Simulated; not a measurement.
Ba2NF: the effect of exact exchange

The system is Ba2NF.

```
Ba F N
1.0
     4.10820    0.00000    0.00000
     0.00000    4.10820    0.00000
     0.00000    0.00000    5.59876
Ba F N
2 1 1
Direct
  0.50000 0.50000 0.50000
  0.00000 0.00000 0.00000
  0.50000 0.50000 0.00000
  0.00000 0.00000 0.50000
```

The cell comes from a database or a generator and needn't be the stable form of this composition.

Alike in all runs:

| Property | Result |
| --- | --- |
| Program | unnamed code |
| Task | single point |
| Functional | HSE06 form with a typed share of exact exchange |
| Potentials or basis | built-in PAW |
| Cutoff | 420 eV (not typed: the program's choice for these potentials) |
| k mesh | 4 × 4 × 3 |
| Occupations | fermi-dirac, width 0.05 eV |
| Spin | no spin polarisation |

Task: One run gave: gap on the mesh 0.32 eV; pressure -1.8 GPa. Which exact exchange did it use?
A. 0.3
B. 0.4
C. 0.5
D. 0.25

Result: D.

```csv
exact exchange,gap on the mesh (eV),pressure (GPa)
0.25,0.32,-1.8
0.3,0.49,-2.0
0.4,0.84,-2.4
0.5,1.19,-2.9
```

Caveats: odd divisions of the mesh miss points on the zone boundary, where band edges often lie, so the gap on the mesh can be too wide; spin-orbit coupling is left out, which moves the levels of the heavy elements; the PAW data sets come from PBE, with cores solved anew for the run's functional, which leaves a small shift of forces and pressure; the thresholds are loose for stress.

A k mesh can miss the band edges.

Cost: 4 timed runs behind this (inputs of 4 atoms) took 54 to 64 s of wall time each, on 2 threads of Intel Xeon at 2.7 GHz. Launch command: `dft run input.yaml --threads 2 --pin off --max-ram 5632MiB --backend cpu --events-out ev --progress --plain --runs-dir out`. The hosts were shared, so the times are rough. The program was a development build.
